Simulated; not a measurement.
**OsO$_{2}$: how the axes shrink under pressure**

OsO$_{2}$, P4_2/mnm, a = 4.509 Å, c = 3.206 Å. The structure is a Materials Project entry; whether it is the stable form wasn't checked. The program: PBE, PAW, 420 eV, Γ-centred 8×8×12 mesh on 6 atoms, Gaussian smearing 0.10 eV; no spin polarisation. Cell and atoms are relaxed at each pressure, and no other structure is tried, so the rows at high pressure may lie past a change of phase. y = 100 ln(c/c0) with c0 = 3.2056 Å, so nearly a change in per cent. The pressures are the targets, met within 0.02 GPa.

```
P (GPa) y  100 ln(a/a0)
   -3.0      ?             ?
    0.0   0.00          0.00
    3.0  -0.18         -0.44
    8.0  -0.45         -1.14
   15.0  -0.79         -2.04
   30.0  -1.42         -3.75
   60.0  -2.39         -6.53
```

Question: Fit y = c1 P + c2 P² to the other rows, give the linear compressibility along c, and predict the missing y.

Answer: Least squares on the rows shown. y = −0.05612 P + 0.0002724 P². The linear compressibility along c is −c1/100 = 0.56 per TPa, against 1.43 along a from the same fit to the last column (its missing entry is 0.47): the crystal is softer along a at low pressure. The runs next to zero pressure give 0.59 and 1.53, so a parabola over the whole range misstates the start. With a term in P³ added, the coefficient of P becomes -0.05985, 7 % more, which shows how far this figure hangs on the form. At P = -3.0 the fit asked for gives 0.17. The run gave 0.18, so the fit is 0.01 too low, within the rms miss on the fitted rows (0.01).

Spin–orbit coupling is left out, which can shift energies with elements as heavy as these.

Cost: 7 of the runs behind this (inputs of 6 atoms) needed 59 to 78 s of wall time each (median 65 s), on one thread of Arm Neoverse V2 (where recorded). Of these: PBE cell relaxation, 65 s. Some hosts were shared, and the program was a development build.
